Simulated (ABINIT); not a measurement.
# ZrS (Fm-3m) in ABINIT: settings compared, part 3 of 3

ABINIT 10.8.3 (patched build). Earlier steps stand in the parts before.

## (4) Band structure, AM05

The input, run.abi:

```
ndtset 2

pp_dirpath "./"
pseudos "Zr.GGA_PBE-JTH.xml, S.GGA_PBE-JTH.xml"

acell 3*1.0 Angstrom
rprim
     0.0000000000     2.6250000000     2.6250000000
     2.6250000000     0.0000000000     2.6250000000
     2.6250000000     2.6250000000     0.0000000000
ntypat 2
znucl 40 16
natom 2
typat 1 2
xred
     0.0000000000     0.0000000000     0.0000000000
     0.5000000000     0.5000000000     0.5000000000

ecut 20.0
pawecutdg 40.0

ixc -120135

occopt 3
tsmear 0.05 eV

nstep 100

iomode 3
prtwf 0
prteig 0
prtebands 0
enunit 1
prtden1 1

kptopt1 1
ngkpt1 9 9 9
nshiftk1 1
shiftk1 0.0 0.0 0.0
nband1 13
tolvrs1 1.0e-9

iscf2 -2
getden2 1
nband2 19
nbdbuf2 4
tolwfr2 1.0e-11
kptopt2 -9
ndivsm2 6
prteig2 1
prtvol2 -3
kptbounds2
     0.0000000000     0.0000000000     0.0000000000
     0.5000000000     0.0000000000     0.5000000000
     0.5000000000     0.2500000000     0.7500000000
     0.3750000000     0.3750000000     0.7500000000
     0.0000000000     0.0000000000     0.0000000000
     0.5000000000     0.5000000000     0.5000000000
     0.6250000000     0.2500000000     0.6250000000
     0.5000000000     0.2500000000     0.7500000000
     0.5000000000     0.5000000000     0.5000000000
     0.3750000000     0.3750000000     0.7500000000
```

Potentials or basis: JTH PAW PBE v2.0.

The run is started by

```sh
$ abinit run.abi > log 2>&1
```

run.abo:

```text
.Version 10.8.3 of ABINIT
 DATASET    1 : space group Fm -3 m (#225); Bravais cF (face-center cubic)
================================================================================
 Values of the parameters that define the memory need for DATASET  1.
     intxc =       0    ionmov =       0      iscf =      17    lmnmax =      18
     lnmax =       6     mgfft =      30  mpssoang =       3    mqgrid =    3001
     natom =       2  nloc_mem =       2    nspden =       1   nspinor =       1
    nsppol =       1      nsym =      48    n1xccc =       1    ntypat =       2
    occopt =       3   xclevel =       2
       mpw =        1053          nfft =       27000          nkpt =          35
 PAW method is used; the additional fine FFT grid is defined by:
   mgfftf=        40    nfftf =     64000
================================================================================
================================================================================

 DATASET    2 : space group Fm -3 m (#225); Bravais cF (face-center cubic)
================================================================================
 Values of the parameters that define the memory need for DATASET  2.
     intxc =       0    ionmov =       0      iscf =      -2    lmnmax =      18
     lnmax =       6     mgfft =      30  mpssoang =       3    mqgrid =    3001
     natom =       2  nloc_mem =       2    nspden =       1   nspinor =       1
    nsppol =       1      nsym =      48    n1xccc =       1    ntypat =       2
    occopt =       3   xclevel =       2
       mpw =        1055          nfft =       27000          nkpt =         103
 PAW method is used; the additional fine FFT grid is defined by:
   mgfftf=        40    nfftf =     64000
================================================================================
================================================================================

--------------------------------------------------------------------------------
------------- Echo of variables that govern the present computation ------------
--------------------------------------------------------------------------------
 -outvars: echo values of preprocessed input variables --------
            acell      1.8897261259E+00  1.8897261259E+00  1.8897261259E+00 Bohr
              amu      9.12240000E+01  3.20660000E+01
             ecut      2.00000000E+01 Hartree
           enunit           1
           getden1          0
           getden2          1
             iscf1         17
             iscf2         -2
              ixc     -120135
           jdtset        1    2
           kptopt1          1
           kptopt2         -9
         kptrlatt        9    0    0      0    9    0      0    0    9
          kptrlen1     6.31372530E+01
          kptrlen2     3.00000000E+01
            natom           2
            nband1         13
            nband2         19
           nbdbuf1          0
           nbdbuf2          4
           ndtset           2
           ndivsm1          0
           ndivsm2          6
            ngfft          30      30      30
          ngfftdg          40      40      40
             nkpt1         35
             nkpt2        103
            nstep         100
             nsym          48
           ntypat           2
           occopt           3
        pawecutdg      4.00000000E+01 Hartree
         pawxcdev           0
        prtebands           0
           prteig1          0
           prteig2          1
           prtvol1          0
           prtvol2         -3
            prtwf           0
            rprim      0.0000000000E+00  2.6250000000E+00  2.6250000000E+00
[... 1063 lines left out ...]
  5.5917E-01  6.4823E-01  7.1557E-01  7.5910E-01  8.2150E-01  8.6418E-01
  9.2812E-01
 Non-SCF case, kpt  103 (  0.37500  0.37500  0.75000), residuals and eigenvalues=
  3.09E-12  4.61E-12  9.13E-12  3.98E-12  4.14E-12  2.74E-12  2.01E-12  6.04E-12
  4.12E-12  2.36E-12  4.30E-12  5.56E-12  4.00E-12  9.50E-12  4.07E-12  1.54E-11
  9.23E-09  2.10E-07  2.61E-05
 -1.3781E+00 -5.7943E-01 -5.7804E-01 -5.7412E-01 -8.4448E-02  2.2256E-01
  2.2910E-01  2.6051E-01  3.9995E-01  5.1961E-01  5.2700E-01  5.4287E-01
  5.4676E-01  6.4040E-01  7.2069E-01  7.6715E-01  8.3482E-01  8.6694E-01
  9.3043E-01

--- !ResultsGS
iteration_state: {dtset: 2, }
comment   : Summary of ground state results
lattice_vectors:
- [  0.0000000,   4.9605311,   4.9605311, ]
- [  4.9605311,   0.0000000,   4.9605311, ]
- [  4.9605311,   4.9605311,   0.0000000, ]
lattice_lengths: [   7.01525,    7.01525,    7.01525, ]
lattice_angles: [ 60.000,  60.000,  60.000, ] # degrees, (23, 13, 12)
lattice_volume:   2.4412627E+02
convergence: {deltae:  0.000E+00, res2:  0.000E+00, residm:  9.984E-12, diffor:  0.000E+00, }
etotal    :  -5.78701017E+01
entropy   :   0.00000000E+00
fermie    :   4.52130659E-01
cartesian_stress_tensor: null
pressure_GPa: null
xred      :
- [  0.0000E+00,   0.0000E+00,   0.0000E+00, Zr]
- [  5.0000E-01,   5.0000E-01,   5.0000E-01,  S]
cartesian_forces: null
force_length_stats: {min: null, max: null, mean: null, }
...

 Integrated electronic density in atomic spheres:
 ------------------------------------------------
 Atom  Sphere_radius  Integrated_density
    1        2.22030          9.05255096
    2        1.90380          3.65978949

================================================================================

 ----iterations are completed or convergence reached----

 Mean square residual over all n,k,spin=   48.625E-13; max=  99.838E-13
 reduced coordinates (array xred) for    2 atoms
       0.000000000000      0.000000000000      0.000000000000
       0.500000000000      0.500000000000      0.500000000000

 cartesian coordinates (angstrom) at end:
    1      0.00000000000000     0.00000000000000     0.00000000000000
    2      2.62500000000000     2.62500000000000     2.62500000000000
 length scales=  1.889726125908  1.889726125908  1.889726125908 bohr
              =  1.000000000000  1.000000000000  1.000000000000 angstroms
 Eigenvalues (   eV  ) for nkpt= 103  k points:
 kpt#   1, nband= 19, wtk=  1.00000, kpt=  0.0000  0.0000  0.0000 (reduced coord)
 -37.53275  -15.54160  -15.54160  -15.54160   -3.43913    8.86145    8.86145    8.86145
  11.00536   11.00536   11.00536   11.67395   11.67395   14.14239   19.43780   24.51957
  24.51957   24.51957   28.78752
 kpt#   2, nband= 19, wtk=  1.00000, kpt=  0.0294  0.0000  0.0294 (reduced coord)
 -37.53245  -15.54457  -15.54251  -15.54251   -3.42427    8.70307    8.82617    8.82617
  10.97912   11.07160   11.07160   11.68227   11.81927   14.21530   19.48910   24.40380
  24.40380   24.53413   27.94432
 kpt#   3, nband= 19, wtk=  1.00000, kpt=  0.0588  0.0000  0.0588 (reduced coord)
 -37.53156  -15.55333  -15.54523  -15.54523   -3.38065    8.31676    8.73281    8.73281
  10.90283   11.25519   11.25519   11.70795   12.15534   14.44569   19.63956   24.09694
  24.09694   24.57850   26.97762
 kpt#   4, nband= 19, wtk=  1.00000, kpt=  0.0882  0.0000  0.0882 (reduced coord)
 -37.53012  -15.56739  -15.54967  -15.54967   -3.31110    7.83786    8.60726    8.60726
  10.78290   11.52808   11.52808   11.75017   12.52447   14.85425   19.87942   23.67184
  23.67184   24.65446   25.95263
 kpt#   5, nband= 19, wtk=  1.00000, kpt=  0.1176  0.0000  0.1176 (reduced coord)
[... 381 lines left out ...]
  11.81273   13.86892   13.89833   15.18312   15.88191   17.47165   19.23583   20.58845
  21.17299   23.59836   25.19273
 kpt# 101, nband= 19, wtk=  1.00000, kpt=  0.4000  0.4000  0.7000 (reduced coord)
 -37.50009  -15.78560  -15.71112  -15.61093   -2.20360    5.58073    6.33717    6.88677
  11.48563   13.93812   14.03980   14.94505   15.55171   17.67146   19.30489   20.58208
  21.76971   23.59062   25.21104
 kpt# 102, nband= 19, wtk=  1.00000, kpt=  0.3875  0.3875  0.7250 (reduced coord)
 -37.49936  -15.76858  -15.72943  -15.61717   -2.25346    5.82716    6.28713    6.98661
  11.17344   14.03001   14.20823   14.78397   15.21588   17.63913   19.47152   20.65606
  22.35402   23.51566   25.25535
 kpt# 103, nband= 19, wtk=  1.00000, kpt=  0.3750  0.3750  0.7500 (reduced coord)
 -37.49892  -15.76697  -15.72939  -15.62252   -2.29796    6.05629    6.23410    7.08895
  10.88316   14.13923   14.34044   14.77231   14.87801   17.42629   19.61109   20.87511
  22.71658   23.59071   25.31830

== END DATASET(S) ==============================================================
================================================================================

 -outvars: echo values of variables after computation  --------
            acell      1.8897261259E+00  1.8897261259E+00  1.8897261259E+00 Bohr
           etotal1    -5.7870101702E+01
            fcart1    -0.0000000000E+00 -0.0000000000E+00 -0.0000000000E+00
                      -0.0000000000E+00 -0.0000000000E+00 -0.0000000000E+00
            rprim      0.0000000000E+00  2.6250000000E+00  2.6250000000E+00
                       2.6250000000E+00  0.0000000000E+00  2.6250000000E+00
                       2.6250000000E+00  2.6250000000E+00  0.0000000000E+00
           strten1     2.4114062382E-04  2.4114062382E-04  2.4114062382E-04
                       0.0000000000E+00  0.0000000000E+00  0.0000000000E+00
           xangst      0.0000000000E+00  0.0000000000E+00  0.0000000000E+00
                       2.6250000000E+00  2.6250000000E+00  2.6250000000E+00
             xred      0.0000000000E+00  0.0000000000E+00  0.0000000000E+00
                       5.0000000000E-01  5.0000000000E-01  5.0000000000E-01
 Calculation completed.
```

Results:

```
Free energy                                           : -1574.7257 eV
Pressure                                              : -7.1 GPa
Band gap on the k mesh                                : none (metal or under the smearing width)
Valence electrons inside the program's atomic spheres : Zr 9.05; S 3.66
```

Levels at the corners of the path, in eV from the Fermi level:
| point | band 6 | band 7 | band 8 | band 9 | band 10 | band 11 | band 12 | band 13 |
| --- | --- | --- | --- | --- | --- | --- | --- | --- |
| Γ | -3.44 | -3.44 | -3.44 | -1.30 | -1.30 | -1.30 | -0.63 | -0.63 |
| X | -6.20 | -4.39 | -4.39 | -3.40 | 0.56 | 2.43 | 2.43 | 2.82 |
| W | -6.04 | -5.86 | -5.86 | 0.09 | 0.09 | 1.81 | 2.40 | 2.44 |
| K | -6.25 | -6.07 | -5.21 | -1.42 | 1.84 | 2.04 | 2.47 | 2.57 |
| Γ | -3.44 | -3.44 | -3.44 | -1.30 | -1.30 | -1.30 | -0.63 | -0.63 |
| L | -7.96 | -5.89 | -5.89 | 1.53 | 1.53 | 1.84 | 1.89 | 5.67 |
| U | -6.25 | -6.07 | -5.21 | -1.42 | 1.84 | 2.04 | 2.47 | 2.57 |
| W | -6.04 | -5.86 | -5.86 | 0.09 | 0.09 | 1.81 | 2.40 | 2.44 |
| L | -7.96 | -5.89 | -5.89 | 1.53 | 1.53 | 1.84 | 1.89 | 5.67 |
| K | -6.25 | -6.07 | -5.21 | -1.42 | 1.84 | 2.04 | 2.47 | 2.57 |

Caveat: the PAW data sets were made with another functional, which shifts forces and pressure a little.

## (5) Band structure, PBEsol, spin-orbit coupling, no magnetisation

run.abi, as its differences from that of step 4:

```diff
@@ -1,3 +1,5 @@
+# Datasets: ground state, then fixed potential
 ndtset 2
 
+# Pseudopotentials
 pp_dirpath "./"
@@ -5,7 +7,8 @@
 
-acell 3*1.0 Angstrom
+# Structure
+acell 3*1.0
 rprim
-     0.0000000000     2.6250000000     2.6250000000
-     2.6250000000     0.0000000000     2.6250000000
-     2.6250000000     2.6250000000     0.0000000000
+     0.0000000000     4.9605310771     4.9605310771
+     4.9605310771     0.0000000000     4.9605310771
+     4.9605310771     4.9605310771     0.0000000000
 ntypat 2
@@ -18,2 +21,3 @@
 
+# Plane-wave basis
 ecut 20.0
@@ -21,9 +25,18 @@
 
-ixc -120135
+# Exchange and correlation
+ixc -116133
 
+# Bands and occupations
 occopt 3
-tsmear 0.05 eV
+tsmear 0.00183747
 
+# Spin
+nspinor 2
+nspden 1
+pawspnorb 1
+
+# SCF cycle
 nstep 100
 
+# Output
 iomode 3
@@ -35,3 +48,4 @@
 
-kptopt1 1
+# Dataset 1
+kptopt1 4
 ngkpt1 9 9 9
@@ -39,14 +53,14 @@
 shiftk1 0.0 0.0 0.0
-nband1 13
+nband1 26
 tolvrs1 1.0e-9
 
+# Dataset 2: bands along G-X-W-K-G-L-U-W-L-K
 iscf2 -2
 getden2 1
-nband2 19
-nbdbuf2 4
+nband2 38
+nbdbuf2 8
 tolwfr2 1.0e-11
 kptopt2 -9
-ndivsm2 6
+ndivsm2 8
 prteig2 1
-prtvol2 -3
 kptbounds2
```

The run is started by

```sh
$ abinit run.abi > log 2>&1
```

Results (log left out):

```
Free energy                                           : -1576.1346 eV
Pressure                                              : -6.7 GPa
Band gap on the k mesh                                : none (metal or under the smearing width)
Valence electrons inside the program's atomic spheres : Zr 9.05; S 3.66
```

Levels at the corners of the path, in eV from the Fermi level:
| point | band 14 | band 15 | band 16 | band 17 | band 18 | band 19 | band 20 | band 21 | band 22 | band 23 |
| --- | --- | --- | --- | --- | --- | --- | --- | --- | --- | --- |
| Γ | -3.40 | -3.40 | -3.40 | -1.32 | -1.32 | -1.32 | -1.32 | -1.27 | -1.27 | -0.63 |
| X | -4.46 | -4.32 | -4.32 | -3.39 | -3.39 | 0.56 | 0.56 | 2.38 | 2.38 | 2.46 |
| W | -5.88 | -5.81 | -5.81 | 0.06 | 0.06 | 0.11 | 0.11 | 1.81 | 1.81 | 2.35 |
| K | -6.06 | -5.21 | -5.21 | -1.42 | -1.42 | 1.82 | 1.82 | 2.04 | 2.04 | 2.47 |
| Γ | -3.40 | -3.40 | -3.40 | -1.32 | -1.32 | -1.32 | -1.32 | -1.27 | -1.27 | -0.63 |
| L | -5.91 | -5.88 | -5.88 | 1.52 | 1.52 | 1.52 | 1.52 | 1.85 | 1.85 | 1.92 |
| U | -6.06 | -5.21 | -5.21 | -1.42 | -1.42 | 1.82 | 1.82 | 2.04 | 2.04 | 2.47 |
| W | -5.88 | -5.81 | -5.81 | 0.06 | 0.06 | 0.11 | 0.11 | 1.81 | 1.81 | 2.35 |
| L | -5.91 | -5.88 | -5.88 | 1.52 | 1.52 | 1.52 | 1.52 | 1.85 | 1.85 | 1.92 |
| K | -6.06 | -5.21 | -5.21 | -1.42 | -1.42 | 1.82 | 1.82 | 2.04 | 2.04 | 2.47 |

Caveat: the PAW data sets were made with another functional, which shifts forces and pressure a little.

## (6) Summary

| task | level | potentials or basis | spin | cutoff (eV) | fine-grid cutoff | gap on the mesh (eV) | pressure (GPa) |
| --- | --- | --- | --- | --- | --- | --- | --- |
| band structure | PBEsol | PseudoDojo NC SR PBEsol v0.4 stringent | off | 898 | - | none | -6.4 |
| equation of state | BLYP+D3(BJ) | JTH PAW PBE v2.0 | off | 544 | 1088.46 eV | - | - |
| band structure | AM05 | JTH PAW PBE v2.0 | off | 544 | 1088.46 eV | none | -7.1 |
| band structure | PBEsol | JTH PAW PBE v2.0 | SOC, no magnetisation | 544 | 1088.46 eV | none | -6.7 |

Alike in all rows: cell as given; k mesh 9 × 9 × 9; smearing fermi-dirac 0.05 eV.

Caveats: the PAW data sets were made with another functional, which shifts forces and pressure a little (some runs); pressures at fixed basis lie under the slope of the energies (some runs).

Total energies depend on the potentials used, so only differences within one code and one set of settings carry meaning.
